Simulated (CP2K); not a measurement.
The system is HfRu.

```
CELL_PARAMETERS angstrom
3.23300 0.00000 0.00000
0.00000 3.23300 0.00000
0.00000 0.00000 3.23300
ATOMIC_POSITIONS crystal
Hf 0.00000 0.00000 0.00000
Ru 0.50000 0.50000 0.50000
```

| Property | Result |
| --- | --- |
| Program | CP2K 2026.2 |
| Task | single point |
| Functional | PBE |
| Potentials or basis | POTENTIAL_UZH Hf GTH-PBE-q12, Ru GTH-PBE-q16; TZVP-MOLOPT-PBE-GTH basis |
| Density cutoff | 6123 eV |
| k mesh | 8 × 8 × 8 |
| Occupations | fermi-dirac, width 0.05 eV |
| Spin | no spin polarisation |

On this cell: pressure 2.1 GPa; largest force zero by symmetry; band gap on the k mesh none (metal or under the smearing width).

The same run follows on a disturbed copy (atoms moved at random, drawn with an rms of 0.05 Å):

```
Hf Ru
1.0
     3.23300    0.00000    0.00000
     0.00000    3.23300    0.00000
     0.00000    0.00000    3.23300
Hf Ru
1 1
Direct
  0.99472 0.98927 0.01370
  0.49172 0.50262 0.49955
```

What changes?

The energy (extrapolated to zero smearing) moves by +6.6 meV/atom; pressure 2.3 GPa; largest force 0.426 eV/Å; band gap on the k mesh none (metal or under the smearing width).

Forces on the atoms (eV/Å):
```
Hf  -0.063  0.285 -0.311
Ru   0.064 -0.286  0.304
```

Stress tensor (GPa, compression positive):
```
 2.38 -0.02  0.03
-0.02  2.33 -0.11
 0.03 -0.11  2.32
```

Caveats: the basis of atomic orbitals isn't converged, which shifts pressures, moduli and gaps.

Cost: of two timed runs behind this (PBE single point; inputs of 2 atoms), the shorter took 65 s of wall time and the longer 95 s, on one thread of Arm Neoverse V1. Launch command: `OMP_NUM_THREADS=1 cp2k.psmp -i hfru_scf.inp -o hfru_scf.out`. The hosts were shared, so the times are rough.
